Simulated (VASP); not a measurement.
Crystal: SnAu.

```xyz
4
Lattice="4.3610 0.0000 0.0000 -2.1805 3.7768 0.0000 0.0000 0.0000 5.5940" Properties=species:S:1:pos:R:3 pbc="T T T"
Sn    2.1805    1.2589    4.1955
Sn    0.0000    2.5178    1.3985
Au    0.0000    0.0000    2.7970
Au    0.0000    0.0000    0.0000
```

The cell is a database's computed one.

* Program: VASP 6.6.1
* Task: relaxation of cell and atoms
* Functional: PBE
* Potentials or basis: VASP PAW PBE potentials, release 64 (Sn_d, Au)
* Cutoff: 600 eV
* k mesh: 12 × 12 × 8
* Occupations: gaussian, width 0.1 eV
* Spin: no spin polarisation

At the start: pressure 3.0 GPa; volume 23.03 Å³/atom.

Question: Where does the relaxation end?

Answer: Over 3 steps the energy falls by 7.8 meV/atom and the volume is 23.89 Å³/atom (+3.7 %); space group P6_3/mmc (No. 194, to 0.05 Å).

Step by step:
```csv
step,energy change (eV),largest force (eV/Å),pressure (GPa),volume (Å³)
1,0.0000,0.0000,3.00,92.14
2,-0.0172,0.0000,-1.77,98.00
3,-0.0310,0.0000,0.00,95.57
```

Final structure:
```
CELL_PARAMETERS angstrom
4.41192 0.00000 0.00000
-2.20596 3.82084 0.00000
0.00000 0.00000 5.66927
ATOMIC_POSITIONS crystal
Sn 0.66667 0.33333 0.75000
Sn 0.33333 0.66667 0.25000
Au 0.00000 0.00000 0.50000
Au 0.00000 0.00000 0.00000
```

Time and hardware: the PBE cell relaxation behind this (4 atoms in its input) took 6.5 min (wall time) on one MPI rank of Intel Xeon Platinum 8488C (Sapphire Rapids). The command was `mpirun -np 1 vasp_std > vasp.out`. The host was shared, so the time is rough.
